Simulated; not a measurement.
Set up this calculation, as the native input.

```yaml
Task: relaxation of cell and atoms
Functional: revPBE
Potentials_or_basis: built-in PAW
Cutoff: "420 eV (not typed: the program's choice for these potentials)"
k_mesh: 7 × 7 × 4
Occupations: fermi-dirac, width 0.05 eV
Spin: collinear spin, ferromagnetic start
Starting_moments: "[7.0, 0.0, 0.0, 0.0, 0.0] μB"
```

Crystal: EuZn2As2.

```
Eu As Zn
1.0
     4.20701    0.00000    0.00000
    -2.10350    3.64337    0.00000
     0.00000    0.00000    7.08760
Eu As Zn
1 2 2
Direct
  0.00000 0.00000 0.00000
  0.33333 0.66667 0.26695
  0.66667 0.33333 0.73305
  0.33333 0.66667 0.63249
  0.66667 0.33333 0.36751
```

The cell is a database's computed one.

These files were run (other wordings do the same):

input.yaml

```yaml
crystal:
  lattice:
    - [4.2070070711, 0.0, 0.0]
    - [-2.1035035355, 3.6433749974, 0.0]
    - [0.0, 0.0, 7.0875974526]
  atoms:
    - { symbol: Eu, position: [0.0, 0.0, 0.0], spin: 7.0 }
    - { symbol: As, position: [0.3333333333, 0.6666666667, 0.26694687] }
    - { symbol: As, position: [0.6666666667, 0.3333333333, 0.73305313] }
    - { symbol: Zn, position: [0.3333333333, 0.6666666667, 0.63249327] }
    - { symbol: Zn, position: [0.6666666667, 0.3333333333, 0.36750673] }
hamiltonian:
  xc: revpbe
  pseudopotentials: { kind: paw }
magnetization:
  spin_polarized: true
kpoints:
  mp_grid: { grid: [7, 7, 4] }
scf:
  occupations: { method: fermi_dirac, width: 0.05 }
output:
  forces: true
  stress: true
  write_density: true
  write_potential: true
  elf: true
  volumetric_format: npy
relax:
  f_tol: 0.01
  max_steps: 40
  cell: { stress_tol: 0.05 }
```

Potentials or basis: built-in PAW.

Run with:

```bash
$ dft run input.yaml --threads 2 --pin off --max-ram 5632MiB --backend cpu --events-out ev --progress --plain --runs-dir out
```

It gave:

- Relaxed volume: 22.73 Å³/atom
- Relaxed cell: a = 4.293 Å, b = 4.293 Å, c = 7.120 Å, α = 90.00°, β = 90.00°, γ = 120.00°
- Space group after relaxing (to 0.05 Å): P-3m1 (No. 164)
- Energy gained by relaxing: 9.9 meV/atom
- Ionic steps: 6
- Pressure after relaxing: 0.0 GPa
- Largest force after relaxing: 0.003 eV/Å
- Band gap on the k mesh: none (metal or under the smearing width)
- Net moment: 6.96 μB per cell
- Absolute moment: 7.12 μB per cell
- Site moments: Eu +6.78; As -0.03; Zn +0.00 μB

Caveat: the plane-wave basis is chosen anew once the cell has moved, so the energies of steps on either side of that aren't comparable; spin-orbit coupling is left out, which moves the levels of the heavy elements; a cell with one magnetic atom can't hold antiferromagnetic order, which such compounds often take; without U or exact exchange the f levels are misplaced, which can close gaps and shift moments and volumes; the PAW data sets come from PBE, with cores solved anew for the run's functional, which leaves a small shift of forces and pressure.

Run time: 80 s on 2 threads of Arm Neoverse V1, on a shared host, peak memory 0.59 GiB.
